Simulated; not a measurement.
Crystal: PtRh.

```xyz
2
Lattice="1.3703 0.7911 4.4762 -1.3703 0.7911 4.4762 0.0000 -1.5822 4.4762" Properties=species:S:1:pos:R:3 pbc="T T T"
Pt    0.0000    0.0000    0.0000
Rh    0.0000    0.0000    6.7144
```

The cell comes from a database or a generator and needn't be the stable form of this composition.

A run of the program on this cell left the log below. Logs are shortened: lines on timing, memory, paths and dates and some standing lists are left out, and cuts for length are marked.

```text
basis.fft_grid_basis auto: the FFT boxes are laid along the combinations [[1, 0, -1], [0, 1, -1], [0, 0, 1]] of the cell's own vectors, 2.741, 2.741 and 4.748 Å long. The dense box has 20×20×32 points. Along the cell's own vectors, as sized, it would have 32×32×32, 2.56 times as many. Of the 12 symmetry operations that the crystal satisfies within crystal.symmetry.tolerance (time reversal apart; of a slab, those that keep its plane) the dense box along the cell's own vectors carries 12, and the one as laid loses 8 of those. basis.fft_grid_basis: typed keeps the cell's own vectors: state it where this run's energies or levels are differenced outside the engine with another run's, or held beside a run that keeps those vectors.
GPUs: using 1 of 1 available (devices: 1).
Engine: dft, x86_64-unknown-linux-gnu
Pseudopotentials: kind: paw
Pseudopotential: Pt, paw, valence charge 18, recommended cutoff 420 eV (normal), Pt.paw
Pseudopotential: Rh, paw, valence charge 17, recommended cutoff 420 eV (normal), Rh.paw
Functional definition: unnamed
  parameter a_1 = 0.25
  parameter omega_1 = 0.207/angstrom
  exchange = pbe_x(mu = 0.12345679012345678) + (-a_1)*hjs_pbesol_x_sr(omega_1) + a_1*exact_x_sr(omega_1)
  correlation = pbe_c(beta = 0.046)
device memory: the entry about to start is reckoned to put 0.5 GiB on a device that reports 67.4 GiB free (of which the cap on the GPU budget leaves the run 18.0 GiB)
GPU FFT provider: cuFFT
GPU libraries: cuBLAS 13.8.2, cuFFT 12.4.0, cuSOLVER 12.3.4
Crystal: 2 atoms, lattice volume = 29.115 Å³
Basis set: ecut = 420 eV, 555 PW (Γ), FFT grids on a1−a3, a2−a3, a3, exchange–correlation on 40×40×64 points (8 copies of the dense FFT grid, shifted against one another)
Bands: 22, of which v1, the nominal top of the filled ones, is band 18 counted from 1 (17 counted from 0)
Symmetry: 12 space group operations
Space group: R-3m (ITA 166), of the structure as read, at distance tolerance 3.1e-5 Å
k-points: 32 of 216
Non-local potential: Pt, projectors of the file, l = 0: 3, l = 1: 2, l = 2: 2, l = 3: 1
Non-local potential: Rh, projectors of the file, l = 0: 3, l = 1: 2, l = 2: 2, l = 3: 1
PAW form: soft (Blöchl's): semilocal exchange-correlation on the pseudo side does not see the compensation charge
PAW frozen core: Pt, regenerated for the run's functional, and the local potential with it (the file was generated under x = pbe(κ = 0.804, μ = 0.2195149727645171), c = pbe(β = 0.06672455060314922))
PAW frozen core: Rh, regenerated for the run's functional, and the local potential with it (the file was generated under x = pbe(κ = 0.804, μ = 0.2195149727645171), c = pbe(β = 0.06672455060314922))
PAW one-centre angular grid: Pt, 590 points (default); XC on 64 Gauss nodes
[... 452 lines left out ...]
  E_kinetic    = 1214.526869
  E_local      = -2944.739245  (includes V_loc(G=0)·N_el)
  E_nonlocal   = 559.861737
  E_hartree    = 1063.614314
  E_xc         = -384.471980
  E_vxc        = -460.109799  (∫ρ·V_xc dr)
  E_exx        = -125.969104  (= α·E_x^exact, valence–valence)
  E_paw        = -12868.625841  (= ΣΔE_a)
  E_vpaw       = -515.699803  (= ΣTr[D̂ρ^β])
  E_aug_tail   = 0.000983  (compensation charges beyond the density's cutoff)
  E_ewald      = -5291.892427
  E_core_change = -2.134409  (= ΣΔE_core)
  E_smearing   = -0.012693  (= −TS)
  E_closure    = -0.000000  (closes the sum)
  Σ components = -18779.841795   (vs F -18779.841795, Δ=-3.64e-12)
--- Forces (eV/Å), atoms counted from 1 ---
  atom   1  Pt    -0.00000000     0.00000000     0.00000000
  atom   2  Rh    -0.00000000     0.00000000     0.00000000
  max |Σ_I F_I| component: 4.31e-26 eV/Å
--- Stress (GPa, compression-positive) ---
        0.001106       0.000000       0.000000
        0.000000       0.001106      -0.000000
        0.000000      -0.000000      -0.002524
  P = ⅓ Tr σ = -0.0001 GPa (-0.001 kbar)
--- Band table (eV; the first three rows and the last of 32) ---
  k-point 0: bands = ["-80.0210", "-59.7258", "-32.9667", "-32.6059", "-32.6059", "-26.2724", "-25.8916", "-25.8916", "12.5771", "15.5170", "18.3046", "18.3046", "19.2245", "19.2901", "19.2901", "21.2906", "21.2906", "23.5440", "23.8810", "23.8810", "32.3012", "38.8465"]
  k-point 1: bands = ["-80.0118", "-59.7061", "-32.9443", "-32.7451", "-32.6406", "-26.2590", "-26.0472", "-25.9291", "13.7373", "16.3142", "17.7685", "18.5423", "19.1138", "19.6404", "19.6917", "20.6177", "20.8780", "21.6158", "23.4977", "27.6806", "32.3497", "39.9361"]
  k-point 2: bands = ["-79.9932", "-59.6665", "-33.0206", "-32.8999", "-32.7106", "-26.3537", "-26.2330", "-26.0040", "15.5101", "17.0216", "17.3708", "18.2192", "18.9840", "19.5289", "20.0300", "20.9849", "22.5624", "22.5810", "23.3676", "30.1214", "34.0816", "35.4631"]
  k-point 31: bands = ["-80.0210", "-59.7263", "-32.9449", "-32.6048", "-32.6048", "-26.3049", "-25.8918", "-25.8918", "13.8290", "16.4337", "18.3574", "18.6429", "18.6429", "19.4428", "20.1205", "20.1205", "21.1194", "21.1194", "22.1587", "22.1587", "38.8674", "39.3219"]
--- Relaxed structure (6 steps of the walk, 5 accepted, 2 SCFs on fresh bases) ---
  F+E_penalty+E_count = -18779.84179533 eV   max|allowed force component| = 1.292e-26 eV/Å   (the final SCF, on the basis selected at the relaxed cell)
  cell:  # Å, volume = 27.9121 Å³
    - [1.3561098149190836, 0.7829503667105397, 4.381394792246858]
    - [-1.3561098149190836, 0.7829503667105397, 4.381394792246858]
    - [-2.0288752087228396e-34, -1.5659007333721395, 4.381394792255604]
  atoms:
    - { symbol: Pt, position: [3.7348626977927036e-37, 3.7348626977927036e-37, 3.734862697910726e-37] }
    - { symbol: Rh, position: [0.5000000000000001, 0.5000000000000001, 0.5] }
```

**Question.** What input gives this log?

**Answer.** Relaxation of cell and atoms with HSEsol, no spin polarisation. The files as run (others can give the same):

input
```
crystal:
  lattice:
    - [1.370260657, 0.7911203592, 4.4762400203]
    - [-1.370260657, 0.7911203592, 4.4762400203]
    - [0.0, -1.5822407183, 4.4762400203]
  atoms:
    - { symbol: Pt, position: [0.0, 0.0, 0.0] }
    - { symbol: Rh, position: [0.5, 0.5, 0.5] }
hamiltonian:
  xc:
    exchange: hjs_pbesol
    correlation: pbesol
    exx: { coeff: 0.25, omega: 0.207 }
  pseudopotentials: { kind: paw }
kpoints:
  mp_grid: { grid: [6, 6, 6] }
scf:
  occupations: { method: fermi_dirac, width: 0.05 }
output:
  forces: true
  stress: true
  eigenvalues: true
relax:
  f_tol: 0.01
  max_steps: 40
  cell: { stress_tol: 0.05 }
```

Caveat: the k mesh is coarse (spacing up to 0.45 Å⁻¹), so the values aren't converged, least of all with exact exchange; the plane-wave basis is chosen anew once the cell has moved, so the energies of steps on either side of that aren't comparable; the PAW data sets come from PBE, with cores solved anew for the run's functional, which leaves a small shift of forces and pressure.

Time and hardware: a run of the HSEsol cell relaxation behind this (2 atoms in its input) needed 2.1 min on 2 threads of Arm Neoverse V2. Launch command: `dft run input.yaml --threads 2 --pin off --max-ram 5632MiB --backend cpu --events-out ev --progress --plain --runs-dir out`. The host was shared with other jobs. The program was a development build.
